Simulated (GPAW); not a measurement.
# BiO (R3m) in GPAW: single point with PBE

Aim: the single point of BiO with PBE.

Everything below comes from runs of GPAW 26.7.0. Logs are shortened: lines on timing, memory, paths and dates and some standing lists are left out, and cuts for length are marked. The log counts tension as positive stress, the text compression.

## (1) The cell of the first run

The structure is trigonal, space group R3m (No. 160). Conventional cell: a = 4.000 Å, b = 4.000 Å, c = 9.367 Å, α = 90.00°, β = 90.00°, γ = 120.00°. Around Bi (site symmetry 3m) lie 4 O at 2.41 to 2.44 Å. O (site symmetry 3m) is surrounded by 4 Bi at 2.41 to 2.44 Å.

The cell comes from a database or a generator and needn't be the stable form of this composition.

## (2) Single point, PBE (the cell as VASP's run set it)

Contents of run.py:

```python
from ase.dft.bandgap import bandgap
from ase.io import read, write
from ase.units import GPa
from gpaw import GPAW, PW

atoms = read('BiO.xyz')

calc = GPAW(mode=PW(800),
            xc='PBE',
            kpts={'size': (8, 8, 8), 'gamma': True},
            occupations={'name': 'methfessel-paxton', 'order': 0, 'width': 0.02},
            nbands=20,
            convergence={'density': 1e-05, 'energy': 1e-05},
            maxiter=150,
            txt='gpaw.txt')
atoms.calc = calc
energy = atoms.get_potential_energy()
forces = atoms.get_forces()
stress = atoms.get_stress()
calc.write('gs.gpw')
write('result.traj', atoms)
print(f'Energy: {energy:.6f} eV')
print('Forces (eV/A):')
print(forces.round(4))
print('Stress (GPa):', (stress / GPa).round(3))
print('Fermi level:', round(calc.get_fermi_level(), 4), 'eV')
print(f'Gap: {bandgap(calc)[0]:.4f} eV, direct: {bandgap(calc, direct=True)[0]:.4f} eV')
```

Contents of BiO.xyz:

```xyz
2
Lattice="3.8835201400 0.0000000000 0.0000000000 1.8237423931 3.4286575159 0.0000000000 1.8237423931 1.0956194895 3.2488937033" Properties=species:S:1:pos:R:3 pbc="T T T"
Bi     0.0547654678      0.0329005424      0.0236259550
O      2.0162608869      1.2112756341      0.8698198134
```

Potentials or basis: GPAW PAW data sets (gpaw-data 1.2.1), pw.

Started as:

```sh
OMP_NUM_THREADS=1 python run.py
```

gpaw.txt:

```text
__  _  _
 | _ |_)|_||  |
 |__||  | ||/\| - 26.7.0

Input parameters:
  mode=PW(ecut=800.0),
  convergence={'density': 1e-05, 'energy': 1e-05},
  kpts=MonkhorstPack(size=(8, 8, 8), gamma=True),
  maxiter=150,
  nbands=20,
  occupations=Occupations(name='methfessel-paxton', order=0, width=0.02),
  xc=XC(name='PBE')

Diagonalizing LCAO Hamiltonian
Converting LCAO to pw mode

             O
       Bi

Atoms  # Å, Bohr magnetons
|   | symbol |        x |        y |        z |    initial magnetic moments |
|---|--------|----------|----------|----------|-----------------------------|
| 0 |     Bi | 0.054765 | 0.032901 | 0.023626 | ( 0.0000,  0.0000,  0.0000) |
| 1 |      O | 2.016261 | 1.211276 | 0.869820 | ( 0.0000,  0.0000,  0.0000) |

Unit cell  # Å
| periodic |        x |        y |        z |  lengths |    angles |
|----------|----------|----------|----------|----------|-----------|
|      yes | 3.883520 | 0.000000 | 0.000000 | 3.883520 | 61.990974 |
|      yes | 1.823742 | 3.428658 | 0.000000 | 3.883520 | 61.990974 |
|      yes | 1.823742 | 1.095619 | 3.248894 | 3.883520 | 61.990974 |

Number of symmetries: 6
Symmetry operations  # r_c * U_cc + t_c -> r_c
|   | kind |            matrix            |
|---|------|------------------------------|
| 0 |  E   |  1, 0, 0,  0, 1, 0,  0, 0, 1 |
| 1 |  σ   |  1, 0, 0,  0, 0, 1,  0, 1, 0 |
| 2 |  σ   |  0, 1, 0,  1, 0, 0,  0, 0, 1 |
| 3 |  C3  |  0, 1, 0,  0, 0, 1,  1, 0, 0 |
| 4 |  C3  |  0, 0, 1,  1, 0, 0,  0, 1, 0 |
| 5 |  σ   |  0, 0, 1,  0, 1, 0,  1, 0, 0 |

BZ-sampling:
  Number of BZ points: 512
  Number of IBZ points: 65

  Monkhorst-Pack size: [8, 8, 8]
  Monkhorst-Pack shift: [0.0625, 0.0625, 0.0625]

K-points  # in reciprocal-cell coordinates
|     |                                coordinates |     weight |
|-----|--------------------------------------------|------------|
|   0 | (  0.00000000,   0.00000000,   0.00000000) | 0.00195312 |
|   1 | (  0.12500000,   0.00000000,  -0.12500000) | 0.01171875 |
|   2 | (  0.12500000,   0.00000000,   0.00000000) | 0.01171875 |
|   3 | (  0.12500000,   0.12500000,  -0.12500000) | 0.01171875 |
|   4 | (  0.12500000,   0.12500000,   0.00000000) | 0.01171875 |
|   5 | (  0.12500000,   0.12500000,   0.12500000) | 0.00390625 |
|   6 | (  0.25000000,  -0.12500000,  -0.12500000) | 0.01171875 |
|   7 | (  0.25000000,   0.00000000,  -0.25000000) | 0.01171875 |
|   8 | (  0.25000000,   0.00000000,  -0.12500000) | 0.02343750 |
|   9 | (  0.25000000,   0.00000000,   0.00000000) | 0.01171875 |
| ... |                                            |            |
|  64 | (  0.50000000,   0.50000000,   0.50000000) | 0.00195312 |

Plane wave coefficients: 2247
Cutoff: 800.0 eV

Spin-components: 1 (collinear spins)
Bands:           20
Projectors:      11
Spin-degeneracy: 2
Datatype:        complex128

Parallelization:
  kpt:    1
  domain: 1
  band:   1

Density:
  Valence electrons: 21.0
  Components: 1
  Grid points: [27 27 27]
  Charge: 0.0  # |e|

Potential:
  Grid points: [27 27 27]

species:
  Bi:
    name:    Bismuth
    Z:       83.0
    valence: 15
    core:    68
    charge:  0.0  # [|e|]
    compensation charges:
      type: gauss
      rc: 0.38  # [Å]
      lmax: 2
    cutoffs:
      filter: 2.23  # [Å]
      core: 2.33  # [Å]
    projectors
    | kind |    occ | energy [eV] | rcut [Å] |
    |------|--------|-------------|----------|
    |   6s |  2.000 |     -14.385 |    1.286 |
    |   6p |  3.000 |      -4.580 |    1.275 |
    |   5d | 10.000 |     -27.119 |    1.349 |
    |    s |        |      12.827 |    1.286 |
    |    p |        |      22.631 |    1.275 |
    |    d |        |       0.093 |    1.349 |

    Using partial waves for Bi as LCAO basis

  O:
    name:    Oxygen
    Z:       8.0
    valence: 6
    core:    2
    charge:  0.0  # [|e|]
    compensation charges:
      type: gauss
      rc: 0.21  # [Å]
      lmax: 2
    cutoffs:
      filter: 1.17  # [Å]
      core: 0.83  # [Å]
    projectors
    | kind |    occ | energy [eV] | rcut [Å] |
    |------|--------|-------------|----------|
    |   2s |  2.000 |     -23.961 |    0.688 |
    |   2p |  4.000 |      -9.029 |    0.598 |
    |    s |        |       3.251 |    0.688 |
    |    p |        |      18.182 |    0.598 |
    |    d |        |       0.000 |    0.619 |

    Using partial waves for O as LCAO basis

Reference energy: -586889.235254  # eV

eigensolver:
  PPCG
  Converge bands: occupied
  niter=2

density mixing:
  MSR1-Mixer
  Pratt-step length: 0.05
  Maximum mixing coefficient: 0.75
  Old densities: 10
  SVD Regularization: 0.005
  Good broyden scale: 1.0
  Trust region scale: 1.0
  Backstep threshold: 4.0
  History deletion threshold: 6.0
  Fourier metric: weight=20.0, sigma=0.015

occupation numbers:
  Methfessel-Paxton:
    width: 0.0200  # eV
    order: 0

poisson solver:
  ecut: 6400.0  # eV

xc functional:
  name: PBE with 2 nearest neighbor stencil

convergence criteria:
- Maximum integral of absolute [dens]ity change: 1e-05 electrons / valence electron
- Maximum [total energy] change in last 3 cyles: 1e-05 eV / valence electron
- Maximum integral of absolute [eigenst]ate change: 4e-08 eV^2 / valence electron
maximum number of iterations: 150

SCF iterations
|iter     | |      energy | eigst |  dens |
|---------|-|-------------|-------|-------|
|iter:   1| |  -12.887876 | -0.29 |       |
|iter:   2| |  -12.164368 | -2.16 | -0.97 |
|iter:   3| |  -10.933582 | -1.47 | -1.04 |
|iter:   4| |  -10.892395 | -2.73 | -1.62 |
|iter:   5| |  -10.890829 | -3.33 | -1.80 |
|iter:   6| |  -10.889297 | -4.48 | -2.50 |
|iter:   7| |  -10.889391 | -5.15 | -3.04 |
|iter:   8| |  -10.889388c| -6.50 | -3.67 |
|iter:   9| |  -10.889388c| -7.47c| -4.60 |
|iter:  10| |  -10.889388c| -7.81c| -5.11c|

Converged in 10 steps
Energy contributions relative to reference atoms: (reference = -586889.235254)

Energy contributions:
  Kinetic:          27.226896
  Coulomb:         -26.302080
  Zero:             -1.371283
  External:          0.000000
  Xc:              -10.442871
  Entropy:          -0.000101
  Spinorbit:         0.000000
  ----------------------------
  Free energy:     -10.889439
  Extrapolated:    -10.889388

dipole moment: (-29.031021, -17.440486, -12.524053)  # |e|*Ang

Fermi level: 6.786
Eigenvalues  # (at kpt = [0.000, 0.000, 0.000])
| band index |      eig [eV] | occ [0-2] |
|------------|---------------|-----------|
|          0 |       -17.322 |     2.000 |
|        ... |               |           |
|          2 |       -17.304 |     2.000 |
|          3 |       -17.277 |     2.000 |
|          4 |       -17.277 |     2.000 |
|          5 |       -12.892 |     2.000 |
|          6 |        -3.494 |     2.000 |
|          7 |         2.356 |     2.000 |
|          8 |         2.356 |     2.000 |
|          9 |         2.612 |     2.000 |
|         10 |         8.829 |     0.000 |
|         11 |         8.829 |     0.000 |
|         12 |         9.132 |     0.000 |
|         13 |        12.171 |     0.000 |
|         14 |        16.685 |     0.000 |
|         15 |        16.685 |     0.000 |
|         16 |        17.097 |     0.000 |
|         17 |        18.692 |     0.000 |
|        ... |               |           |
|         19 |        18.729 |     0.000 |

No gap
No difference between direct/indirect transitions

Forces  # eV/Ang
|        x |        y |        z |
|----------|----------|----------|
|  0.00948 |  0.00570 |  0.00409 |  # Bi   0
| -0.00950 | -0.00571 | -0.00410 |  # O    1

Stress tensor  # eV/Ang^3
|         x |         y |         z |
|-----------|-----------|-----------|
| -0.001100 |  0.000052 |  0.000038 |
|  0.000052 | -0.001156 |  0.000023 |
|  0.000038 |  0.000023 | -0.001171 |

# Writing to gs.gpw (mode='')
```

It took 58 s on 1 thread of Arm Neoverse V1, shared host; peak memory 0.22 GiB.

Results:

| Property | Result |
| --- | --- |
| Free energy | -10.8894 eV |
| Pressure | 0.2 GPa |
| Largest force | 0.012 eV/Å |
| Band gap on the k mesh | none (metal or under the smearing width) |

Forces in eV/Å, atoms in the order of the input:
```
Bi   0.009  0.006  0.004
O   -0.010 -0.006 -0.004
```

Caveat: spin-orbit coupling is left out, which moves the levels of the heavy elements; an odd number of electrons without spin polarisation forces a metal; a magnetic or distorted state may lie lower.
